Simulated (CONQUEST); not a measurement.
# SnS2 (Berndtite-2T) (P-3m1) in CONQUEST: settings compared

One crystal, SnS2 (Berndtite-2T), is run at these levels: BP86, PBE; tasks: relaxation of the atoms, single point.

Program: CONQUEST 1.3. These are calculated values, not measurements. Logs are shortened: lines on timing, memory, paths and dates and some standing lists are left out, and cuts for length are marked.

## (1) The undisturbed crystal

Symmetry: P-3m1, No. 164, trigonal system. The conventional cell has a = 3.639 Å, b = 3.639 Å, c = 5.868 Å, α = 90.00°, β = 90.00°, γ = 120.00°. Sn (site symmetry -3m) has 6 S at 2.56 Å as nearest neighbours. Around S (site symmetry 3m) lie 3 Sn at 2.56 Å.

## (2) Relaxation of the atoms, BP86 (edges of the box strained at random at fixed volume)

The input, Conquest_input:

```
IO.Title SnS2
IO.Coordinates coords.dat
IO.FractionalAtomicCoords F
IO.Iprint 2
IO.Iprint_init 1
General.NumberOfSpecies 2
General.PseudopotentialType hamann
General.FunctionalType -106132
General.DifferentFunctional T
AtomMove.TypeOfRun sqnm
AtomMove.FullStress T
Grid.GridCutoff 120
DM.SolutionMethod diagon
Diag.MPMesh T
Diag.GammaCentred T
Diag.MPMeshX 4
Diag.MPMeshY 3
Diag.MPMeshZ 3
Diag.kT 0.00099223
minE.SCTolerance 1e-6
SC.MaxIters 100
IO.AtomChargeOutput T
AtomMove.NumSteps 30
AtomMove.WriteExtXYZ T
AtomMove.OutputFreq 1
AtomMove.WriteXSF F
AtomMove.MaxForceTol 5e-4
%block ChemicalSpeciesLabel
1 118.710 Sn
2 32.070 S
%endblock
```

The input, coords.dat:

```
    6.9216208191     0.0000000000     0.0000000000
    0.0000000000    10.9170536466     0.0000000000
    0.0000000000     0.0000000000    12.0198278931
6
  0.0000000000   0.0000000000   0.0000000000 1 T T T
  3.4608104096   0.0000000000   6.0099139465 1 T T T
  0.0000000000   8.1877902350   4.0066092937 2 T T T
  3.4608104096   8.1877902350  10.0165232402 2 T T T
  0.0000000000   2.7292634117   8.0132185994 2 T T T
  3.4608104096   2.7292634117   2.0033046529 2 T T T
```

Potentials or basis: PseudoDojo NC PBE, SZ, grid cutoff 120 Ha.

The run is started by

```
> Conquest
```

Output:

```text
Simulation cell dimensions:     6.9216 a0 x    10.9171 a0 x    12.0198 a0

      Atomic coordinates (a0)
         Atom         X         Y         Z  Species
            1    0.0000    0.0000    0.0000        1
            2    3.4608    0.0000    6.0099        1
            3    0.0000    8.1878    4.0066        2
            4    3.4608    8.1878   10.0165        2
            5    0.0000    2.7293    8.0132        2
            6    3.4608    2.7293    2.0033        2

         Monkhorst-Pack mesh:   4 x   3 x   3 gamma-centred
        This calculation includes non-local pseudopotentials,
         with a maximum core radius of      7.58370955

    Job title: SnS2
    Job to be run: SQNM atomic relaxation

    Ground state search:
      Support functions represented with PAO basis
      1:1 PAO to SF mapping
      Non-spin-polarised electrons
      Solving for the K matrix using diagonalisation
      Using Fermi-Dirac smearing

    Integration grid size:     36 x   60 x   60

    Integration grid spacing:  0.192 a0 x 0.182 a0 x 0.200 a0

    Number of species:  2
    --------------------------------------------------------
    |   #  mass (au)  Charge (e)  SF Rad (a0)  NSF  Label  |
    --------------------------------------------------------
    |   1    118.710      14.000        7.813    9  Sn     |
    |   2     32.070       6.000        6.411    4  S      |
    --------------------------------------------------------
          SCF tolerance:                 0.00000100
          SCF iterations:               100

    LibXC version:  6. 2. 2
    Using the GGA functional Becke 88
    Using the GGA functional Perdew 86

           radial cut-off to be used is taken to be max PAO cut-off radius for this species:    7.583710

           greatest ang. mom. for making density from PAOs:  2

           radial cut-off to be used is taken to be max PAO cut-off radius for this species:    6.083497

           greatest ang. mom. for making density from PAOs:  1
    Minimum blocs/proc is     2025. Maximum blocs/proc is     2025
    set_atom_dens: In set_atomic_density, electrons :      52.000000000000
 matrix_size & matrix_size_padH =           34          34

    Screened ion int: energy:    -150.938576938924 Ha

    sqnm: starting SQNM atomic relaxation
    sqnm: Tolerance:   0.0005 Ha/a0 Maximum steps:   30
      PulayMixSC: Starting Pulay mixing, A_up =  0.500 A_dn =  0.500
      PulayMixSC: Spin non-polarised calculation.
          Harris-Foulkes Energy            :      -202.019744018222525 Ha
      PulayMixSC: Pulay iteration     1 residual:              0.28312E-02
[... 40 lines left out ...]
          Harris-Foulkes Energy            :      -201.900749842348461 Ha
      PulayMixSC: Pulay iteration     2 residual:              0.52748E-04
          Harris-Foulkes Energy            :      -201.900730636336476 Ha
      PulayMixSC: Pulay iteration     3 residual:              0.19395E-04
          Harris-Foulkes Energy            :      -201.900728800899344 Ha
      PulayMixSC: Pulay iteration     4 residual:              0.43025E-06
      PulayMixSC: Reached SCF tolerance of  0.43025E-06 after      4 iterations
      | Number of electrons      =        52.000017
      |* Harris-Foulkes energy   =      -201.900728800899344 Ha
      |* DFT total energy        =      -201.900728800277733 Ha
      get_E_and_F: Change in energy during last step of electronic optimisation:  0.18354E-05
[... 10 lines left out ...]
      force: Maximum force :        0.03914491(Ha/a0) on atom         4 in y direction
      force: Force Residual:        0.03196317 Ha/a0
      force: Total stress:        -20.10059702     0.00000000     0.00000000 GPa
                            -0.00000000   -13.94436121    -0.08355445
                            -0.00000000    -0.08355445   -19.06808005
      force: Average pressure:     17.70434609 GPa

      back_lm: Exit after    1 iterations with energy      -201.900729 Ha

      Simulation cell dimensions:     6.9216 a0 x    10.9171 a0 x    12.0198 a0

      Atomic coordinates (a0)
         Atom         X         Y         Z  Species
            1    0.0000    0.0000   -0.0000        1
            2    3.4608    0.0000    6.0099        1
            3    0.0000    8.1433    4.0060        2
            4    3.4608    8.1433   10.0159        2
            5    0.0000    2.7737    8.0138        2
            6    3.4608    2.7737    2.0039        2
    sqnm: search direction has magnitude          0.02398870

    GeomOpt - Iter:    1 MaxF:   0.03914491 Ha/a0 E:    -201.90072880 Ha dE:    -0.00747037 Ha

    Force Residual:              0.03196317 Ha/a0
    Maximum force:               0.03914491 Ha/a0
    Force tolerance:             0.00050000 Ha/a0
    Energy change:              -0.00747037 Ha
      single_step: initial energy is      -201.900729 Ha
      PulayMixSC: Starting Pulay mixing, A_up =  0.500 A_dn =  0.500
      PulayMixSC: Spin non-polarised calculation.
          Harris-Foulkes Energy            :      -201.905242721012655 Ha
[... 42 further cycles ...]
      PulayMixSC: Pulay iteration     1 residual:              0.31642E-04
          Harris-Foulkes Energy            :      -201.922303269671545 Ha
      PulayMixSC: Pulay iteration     2 residual:              0.14942E-04
          Harris-Foulkes Energy            :      -201.922300791416660 Ha
      PulayMixSC: Pulay iteration     3 residual:              0.48231E-05
          Harris-Foulkes Energy            :      -201.922300762509110 Ha
      PulayMixSC: Pulay iteration     4 residual:              0.29003E-06
      PulayMixSC: Reached SCF tolerance of  0.29003E-06 after      4 iterations
      | Number of electrons      =        52.000025
      |* Harris-Foulkes energy   =      -201.922300762509110 Ha
      |* DFT total energy        =      -201.922300761280553 Ha
      get_E_and_F: Change in energy during last step of electronic optimisation:  0.28908E-07
[... 31 lines left out ...]
    Force Residual:              0.01077653 Ha/a0
    Maximum force:               0.01319744 Ha/a0
    Force tolerance:             0.00050000 Ha/a0
    Energy change:              -0.00060441 Ha
      single_step: initial energy is      -201.922301 Ha
      PulayMixSC: Starting Pulay mixing, A_up =  0.500 A_dn =  0.500
      PulayMixSC: Spin non-polarised calculation.
          Harris-Foulkes Energy            :      -201.926564042213698 Ha
          Free Energy (E-TS)               :      -201.926564361052016 Ha
      PulayMixSC: Pulay iteration     1 residual:              0.31994E-03
          Harris-Foulkes Energy            :      -201.925557854361188 Ha
      PulayMixSC: Pulay iteration     2 residual:              0.16751E-03
          Harris-Foulkes Energy            :      -201.925267690822068 Ha
      PulayMixSC: Pulay iteration     3 residual:              0.49300E-04
          Harris-Foulkes Energy            :      -201.925253107958866 Ha
      PulayMixSC: Pulay iteration     4 residual:              0.36722E-05
          Harris-Foulkes Energy            :      -201.925253115342741 Ha
      PulayMixSC: Pulay iteration     5 residual:              0.34445E-05
          Harris-Foulkes Energy            :      -201.925253025892403 Ha
      PulayMixSC: Pulay iteration     6 residual:              0.29010E-06
      PulayMixSC: Reached SCF tolerance of  0.29010E-06 after      6 iterations
      | Number of electrons      =        52.000037
      |* Harris-Foulkes energy   =      -201.925253025892403 Ha
      |* DFT total energy        =      -201.925253024642302 Ha
      get_E_and_F: Change in energy during last step of electronic optimisation:  0.89450E-07
[... 31 lines left out ...]
    Force Residual:              0.00019840 Ha/a0
    Maximum force:               0.00023688 Ha/a0
    Force tolerance:             0.00050000 Ha/a0
    Energy change:              -0.00295226 Ha

    GeomOpt converged in   13 iterations
    sqnm: maximum force below threshold:      0.00024 Ha/a0

    BIBLIOGRAPHY: Please consider citing the following references in the conquest.bib file

    CONQUEST:         Bowler2002pt, Miyazaki2004, Nakata2020
    Basis:            Bowler2019
    DM:               Bowler:2006xr
    Pseudopotentials: Hamann2013, Bowler2019
    XC references from LibXC:

    Warnings written to file Conquest_warnings; please check
```

coord_next.dat (final structure, written by the run):

```text
      6.92162081910000015      0.00000000000000000      0.00000000000000000
      0.00000000000000000     10.91705364659999944      0.00000000000000000
      0.00000000000000000      0.00000000000000000     12.01982789310000044
       6
      6.92059450022317346      0.00000298022423278     -0.00000057970222311     1  T  T  T
      3.46019909169257112     10.91705191115041096      6.00991811733212611     1  T  T  T
      6.92156891478841008      7.82798287235214119      3.99956962315543718     2  T  T  T
      3.46074405940202645      7.82794267630322249     10.00943934603786012     2  T  T  T
      6.92156891490212889      3.08907067176367622      8.02026017797933299     2  T  T  T
      3.46074405902404392      3.08911090062752969      2.01039062514141964     2  T  T  T
```

Wall time 1.9 min (1 thread of Intel Xeon Platinum 8559C (Emerald Rapids), shared host); peak memory 0.34 GiB.

What came out:

```
Free energy                  : -5494.6661 eV
Energy gained by relaxing    : 145.1 meV/atom
Ionic steps                  : 14
Pressure after relaxing      : 9.9 GPa
Largest force after relaxing : 0.012 eV/Å
Band gap on the k mesh       : 0.57 eV
Mulliken charges             : Sn +0.51; S -0.25 e
```

Forces on the atoms (eV/Å):
```
Sn   0.004  0.000  0.000
Sn   0.002  0.000  0.000
S   -0.001 -0.012  0.000
S   -0.002 -0.012  0.000
S   -0.001  0.012  0.000
S   -0.002  0.012  0.000
```

The path:
```
step  energy change (eV)  largest force (eV/Å)
   1              0.0000                2.2861
   2             -0.2033                2.0130
   3             -0.3230                1.8197
   4             -0.4206                1.6484
   5             -0.5013                1.4977
   6             -0.5674                1.3507
   7             -0.6215                1.2213
   8             -0.6654                1.0941
   9             -0.7009                0.9852
  10             -0.7297                0.8983
  11             -0.7537                0.8206
  12             -0.7738                0.7457
  13             -0.7903                0.6788
  14             -0.8706                0.0123
```

Final structure:
```cif
data_structure
_symmetry_space_group_name_H-M 'P 1'
_symmetry_Int_Tables_number 1
_cell_length_a 3.6628
_cell_length_b 5.7771
_cell_length_c 6.3606
_cell_angle_alpha 90.000
_cell_angle_beta 90.000
_cell_angle_gamma 90.000
_cell_volume 134.59
loop_
_atom_site_label
_atom_site_type_symbol
_atom_site_fract_x
_atom_site_fract_y
_atom_site_fract_z
_atom_site_occupancy
Sn1 Sn 0.99985 0.00000 0.00000 1
Sn2 Sn 0.49991 0.00000 0.50000 1
S1 S 0.99999 0.71704 0.33275 1
S2 S 0.49999 0.71704 0.83274 1
S3 S 0.99999 0.28296 0.66725 1
S4 S 0.49999 0.28296 0.16726 1
```

Caveat: the k mesh is coarse (spacing up to 0.43 Å⁻¹), so the values aren't converged; the potentials were made for another functional, which shifts forces and pressure; the atomic basis is small; Mulliken charges move with the basis; spin-orbit coupling is left out, which moves the levels of the heavy elements; an odd mesh through Γ misses points on the zone boundary, where band edges often lie; the basis of atomic orbitals isn't converged, which shifts pressures, moduli and gaps.

## (3) Single point, PBE (atoms moved at random, drawn with an rms of 0.05 Å)

The input, Conquest_input:

```
IO.Title SnS2
IO.Coordinates coords.dat
IO.FractionalAtomicCoords T
IO.Iprint 2
IO.Iprint_init 1
General.NumberOfSpecies 2
General.PseudopotentialType hamann
AtomMove.TypeOfRun static
AtomMove.FullStress T
Grid.GridCutoff 120
DM.SolutionMethod diagon
Diag.MPMesh T
Diag.GammaCentred T
Diag.MPMeshX 7
Diag.MPMeshY 5
Diag.MPMeshZ 4
Diag.kT 0.00183747
minE.SCTolerance 1e-6
Basis.MultisiteSF T
Multisite.LFD T
Multisite.Smear T
SC.MaxIters 100
IO.AtomChargeOutput T
%block ChemicalSpeciesLabel
1 118.710 Sn
2 32.070 S
%endblock
%block Sn
Atom.NumberOfSupports 9
Atom.MultisiteRange 3
Atom.LFDRange 3
%endblock
%block S
Atom.NumberOfSupports 4
Atom.MultisiteRange 3
Atom.LFDRange 3
%endblock
```

The input, coords.dat:

```
    6.8767133675     0.0000000000     0.0000000000
    0.0000000000    11.0889128993     0.0000000000
    0.0000000000     0.0000000000    11.9108169421
6
  0.4934460000   0.0045100000   0.4950780000 1 T T T
  0.9934460000   0.0045100000   0.9950780000 1 T T T
  0.0023945000   0.7489740000   0.3301575000 2 T T T
  0.5023945000   0.7489740000   0.8301575000 2 T T T
  0.4996780000   0.2445990000   0.1680670000 2 T T T
  0.9996780000   0.2445990000   0.6680670000 2 T T T
```

Potentials or basis: PseudoDojo NC PBE, DZP, multi-site functions of range 3 bohr, grid cutoff 120 Ha.

The run is started by

```
> Conquest
```

Output:

```text
Simulation cell dimensions:     6.8767 a0 x    11.0889 a0 x    11.9108 a0

      Atomic coordinates (a0)
         Atom         X         Y         Z  Species
            1    3.3933    0.0500    5.8968        1
            2    6.8316    0.0500   11.8522        1
            3    0.0165    8.3053    3.9324        2
            4    3.4548    8.3053    9.8879        2
            5    3.4361    2.7123    2.0018        2
            6    6.8745    2.7123    7.9572        2

         Monkhorst-Pack mesh:   7 x   5 x   4 gamma-centred
        This calculation includes non-local pseudopotentials,
         with a maximum core radius of      7.58370955

    Job title: SnS2
    Job to be run: static calculation

    Ground state search:
      Support functions represented with PAO basis
      Multi-site SFs used with local filter diagonalisation
      Non-spin-polarised electrons
      Solving for the K matrix using diagonalisation
      Using Fermi-Dirac smearing

    Integration grid size:     36 x   60 x   60

    Integration grid spacing:  0.191 a0 x 0.185 a0 x 0.199 a0

    Number of species:  2
    --------------------------------------------------------
    |   #  mass (au)  Charge (e)  SF Rad (a0)  NSF  Label  |
    --------------------------------------------------------
    |   1    118.710      14.000       10.584    9  Sn     |
    |   2     32.070       6.000        9.083    4  S      |
[... 59 lines left out ...]
          DFT Total Energy                 :      -201.363885737901683 Ha
          Total number of electrons        :        52.000021888582602
    PulayMixSC: Pulay iteration     6 residual:              0.30599E-04
    Init_SFcoeff: Time for making initial multi-site SF coeffficients:           0.90869100 ms
          Harris-Foulkes Energy            :      -201.363285763301690 Ha
          (TS=0 as O(N) or entropic contribution is negligible)
          DFT Total Energy                 :      -201.363285756681279 Ha
          Total number of electrons        :        52.000021904297185
    PulayMixSC: Pulay iteration     7 residual:              0.10388E-05
    Init_SFcoeff: Time for making initial multi-site SF coeffficients:           0.90860700 ms
          Harris-Foulkes Energy            :      -201.363298575029262 Ha
          (TS=0 as O(N) or entropic contribution is negligible)
          DFT Total Energy                 :      -201.363298573838790 Ha
          Total number of electrons        :        52.000021904483809
    PulayMixSC: Pulay iteration     8 residual:              0.45633E-06
    PulayMixSC: Reached SCF tolerance of  0.45633E-06 after      8 iterations
      | Number of electrons      =        52.000022
      |* band energy as 2Tr[K.H] =       -34.116531926310600 Ha
      |  screened ion-ion energy =      -150.897148243412516 Ha
      |  Ha correction           =         3.180639953426982 Ha
      |  XC correction           =       -19.530258400488279 Ha
      |* Harris-Foulkes energy   =      -201.363298575029262 Ha
      |* DFT total energy        =      -201.363298573838790 Ha
      |  estimated accuracy      =        -0.000000001190472 Ha

    force: Forces on atoms (Ha/a0)
    force:  Atom   X              Y              Z
    force:     1   0.0048473698  -0.0221815440   0.0056548380
    force:     2   0.0048473698  -0.0221815440   0.0056548380
    force:     3  -0.0025652551   0.0073758131  -0.0007198864
    force:     4  -0.0025652551   0.0073758131  -0.0007198864
    force:     5  -0.0021715364   0.0145092597  -0.0050086175
    force:     6  -0.0021715364   0.0145092597  -0.0050086175

    force: Maximum force :        0.02218154(Ha/a0) on atom         2 in y direction
    force: Force Residual:        0.01682574 Ha/a0
    force: Total stress:          2.44239389    -0.12613983     0.11959403 GPa
                            -0.13747549    -1.55276901     0.63861427
                             0.11925708     0.60350104     1.94511616
    force: Average pressure:     -0.94491368 GPa

    force: Finished force
    get_E_and_F: Change in energy during last step of electronic optimisation: -0.12812E-04

    BIBLIOGRAPHY: Please consider citing the following references in the conquest.bib file

    CONQUEST:         Bowler2002pt, Miyazaki2004, Nakata2020
    Basis:            Bowler2019, Nakata2014, Nakata2015
    DM:               Bowler:2006xr
    Pseudopotentials: Hamann2013, Bowler2019
    XC functional:    Perdew1996
```

It took 37 s on 1 thread of Intel Xeon Platinum 8488C (Sapphire Rapids), shared host; peak memory 0.76 GiB.

Results:

* Free energy: -5479.3745 eV
* Pressure: -0.9 GPa
* Largest force: 1.203 eV/Å
* Band gap on the k mesh: 1.83 eV
* Mulliken charges: Sn +2.01; S -0.98, -1.04 e

Forces on the atoms (eV/Å):
```
Sn   0.249 -1.141  0.291
Sn   0.249 -1.141  0.291
S   -0.132  0.379 -0.037
S   -0.132  0.379 -0.037
S   -0.112  0.746 -0.258
S   -0.112  0.746 -0.258
```

Caveat: Mulliken charges move with the basis; multi-site functions contract the basis, which raises the energy a little and makes forces and stress less exact; spin-orbit coupling is left out, which moves the levels of the heavy elements; an odd mesh through Γ misses points on the zone boundary, where band edges often lie; the basis of atomic orbitals isn't converged, which shifts pressures, moduli and gaps.

## (4) Single point, PBE (atoms moved at random, drawn with an rms of 0.05 Å)

Conquest_input, as its differences from that of step 3:

```diff
@@ -29,4 +29,4 @@
 Atom.NumberOfSupports 9
-Atom.MultisiteRange 3
-Atom.LFDRange 3
+Atom.MultisiteRange 5
+Atom.LFDRange 5
 %endblock
@@ -34,4 +34,4 @@
 Atom.NumberOfSupports 4
-Atom.MultisiteRange 3
-Atom.LFDRange 3
+Atom.MultisiteRange 5
+Atom.LFDRange 5
 %endblock
```

coords.dat is that of step 3.

Potentials or basis: PseudoDojo NC PBE, DZP, multi-site functions of range 5 bohr, grid cutoff 120 Ha.

The run is started by

```
> Conquest
```

Wall time 45 s (1 thread of Intel Xeon Platinum 8488C (Sapphire Rapids), shared host); peak memory 0.77 GiB.

It converged, with:

```
Free energy            : -5488.1527 eV
Pressure               : 9.3 GPa
Largest force          : 1.426 eV/Å
Band gap on the k mesh : 2.09 eV
Mulliken charges       : Sn +0.11; S -0.07, -0.04 e
```

Forces in eV/Å, atoms in the order of the input:
```
Sn   0.179 -0.947  0.221
Sn   0.179 -0.947  0.221
S   -0.103 -0.472 -0.010
S   -0.103 -0.472 -0.010
S   -0.074  1.407 -0.215
S   -0.074  1.407 -0.215
```

Stress tensor (GPa, compression positive):
```
 9.20  0.12 -0.06
 0.13  8.95 -0.57
-0.06 -0.54  9.72
```

Caveat: Mulliken charges move with the basis; multi-site functions contract the basis, which raises the energy a little and makes forces and stress less exact; spin-orbit coupling is left out, which moves the levels of the heavy elements; an odd mesh through Γ misses points on the zone boundary, where band edges often lie; the basis of atomic orbitals isn't converged, which shifts pressures, moduli and gaps.

(Part 1 of 2 ends here.)
